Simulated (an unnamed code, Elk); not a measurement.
## Density of states of LaHg

```xyz
2
Lattice="3.8370 0.0000 0.0000 0.0000 3.8370 0.0000 0.0000 0.0000 3.8370" Properties=species:S:1:pos:R:3 pbc="T T T"
La    1.9185    1.9185    1.9185
Hg    0.0000    0.0000    0.0000
```

The conventional cell has a = 3.837 Å, b = 3.837 Å, c = 3.837 Å, α = 90.00°, β = 90.00°, γ = 90.00°. La (atom 1) has 8 Hg at 3.32 Å as nearest neighbours. Around Hg (atom 2) lie 8 La at 3.32 Å.

The cell is COD entry 1523850, as deposited and not checked against the literature; nothing was relaxed.

No spin–orbit coupling, which matters for the heavy atoms here.

Theory: DFT, PBE, all-electron APW+lo, Dirac cores, scalar-relativistic bands in Elk 11.2.3 with local patches.

Numerical set-up: a Γ-centred 9×9×9 k mesh, Fermi–Dirac smearing of 0.0272 eV, R·Kmax = 8 on the mean sphere radius, lmax = 10, no spin polarisation; local orbitals for empty d or f shells were added to the species files; the unnamed code's LAPW agrees with Elk's plain run of this crystal in finding no gap (where the two part, Elk's levels and gaps are left out).

**Question.** Which of the resolved shells contributes most within 0.3 eV of the Fermi level?

**Answer.** La d, with 31 % of all states there; Hg p follows with 10 %.

**Question.** Where is the centre of the filled Hg d states between -15 eV and the top of the filled states?

**Answer.** -7.19 eV from the Fermi level.

**Question.** Tabulate the density of states.

**Answer.** States per eV and cell, averaged over 0.4 eV, from -7.8 to 6.6 eV, with energies (bin centres) from the Fermi level; empty bins are left out. The partial columns, the largest 4 alone, are parts inside the muffin-tin spheres by angular momentum, or the part between the spheres (interstitial), summed over atoms of an element.
| E (eV) | total | La f | Hg d | interstitial | La d |
| --- | --- | --- | --- | --- | --- |
| -7.7 | 2.78 | 0.00 | 2.51 | 0.22 | 0.02 |
| -7.4 | 15.26 | 0.02 | 14.07 | 0.94 | 0.09 |
| -7.0 | 7.49 | 0.01 | 6.98 | 0.39 | 0.03 |
| -6.6 | 0.58 | 0.00 | 0.43 | 0.07 | 0.00 |
| -6.2 | 0.23 | 0.00 | 0.01 | 0.10 | 0.00 |
| -5.8 | 0.35 | 0.00 | 0.01 | 0.14 | 0.00 |
| -5.4 | 0.57 | 0.00 | 0.02 | 0.21 | 0.01 |
| -5.0 | 1.43 | 0.01 | 0.08 | 0.48 | 0.06 |
| -4.7 | 1.84 | 0.01 | 0.11 | 0.60 | 0.11 |
| -4.3 | 0.43 | 0.00 | 0.02 | 0.14 | 0.03 |
| -3.9 | 0.12 | 0.00 | 0.00 | 0.04 | 0.01 |
| -3.5 | 0.04 | 0.00 | 0.00 | 0.01 | 0.00 |
| -3.1 | 0.00 | 0.00 | 0.00 | 0.00 | 0.00 |
| -2.7 | 0.01 | 0.00 | 0.00 | 0.01 | 0.00 |
| -2.3 | 0.15 | 0.00 | 0.00 | 0.08 | 0.02 |
| -2.0 | 0.46 | 0.00 | 0.01 | 0.25 | 0.07 |
| -1.6 | 0.99 | 0.01 | 0.02 | 0.52 | 0.17 |
| -1.2 | 1.81 | 0.04 | 0.05 | 0.92 | 0.32 |
| -0.8 | 1.77 | 0.06 | 0.06 | 0.88 | 0.33 |
| -0.4 | 1.40 | 0.07 | 0.05 | 0.65 | 0.33 |
| 0.0 | 2.56 | 0.13 | 0.10 | 1.16 | 0.81 |
| 0.4 | 1.81 | 0.17 | 0.05 | 0.78 | 0.53 |
| 0.7 | 2.71 | 0.66 | 0.04 | 0.96 | 0.75 |
| 1.1 | 5.16 | 2.54 | 0.05 | 1.25 | 0.88 |
| 1.5 | 13.89 | 11.70 | 0.07 | 1.29 | 0.50 |
| 1.9 | 14.61 | 13.28 | 0.06 | 0.79 | 0.34 |
| 2.3 | 5.38 | 3.86 | 0.05 | 0.58 | 0.70 |
| 2.7 | 2.36 | 1.04 | 0.05 | 0.47 | 0.60 |
| 3.1 | 2.10 | 0.40 | 0.09 | 0.58 | 0.86 |
| 3.4 | 2.80 | 0.33 | 0.13 | 0.80 | 1.36 |
| 3.8 | 1.44 | 0.11 | 0.05 | 0.40 | 0.80 |
| 4.2 | 0.84 | 0.05 | 0.04 | 0.25 | 0.42 |
| 4.6 | 1.08 | 0.07 | 0.04 | 0.33 | 0.43 |
| 5.0 | 1.56 | 0.12 | 0.03 | 0.44 | 0.63 |
| 5.4 | 2.01 | 0.12 | 0.03 | 0.53 | 0.94 |
| 5.8 | 1.23 | 0.05 | 0.02 | 0.31 | 0.64 |
| 6.1 | 1.46 | 0.05 | 0.03 | 0.40 | 0.65 |
| 6.5 | 1.39 | 0.05 | 0.03 | 0.40 | 0.57 |

Wall-clock times with 2 atoms in the input: unnamed code, 15 s on one thread of Intel Xeon 6975P-C (Granite Rapids). The hosts were shared with other jobs. The unnamed code was a development build.
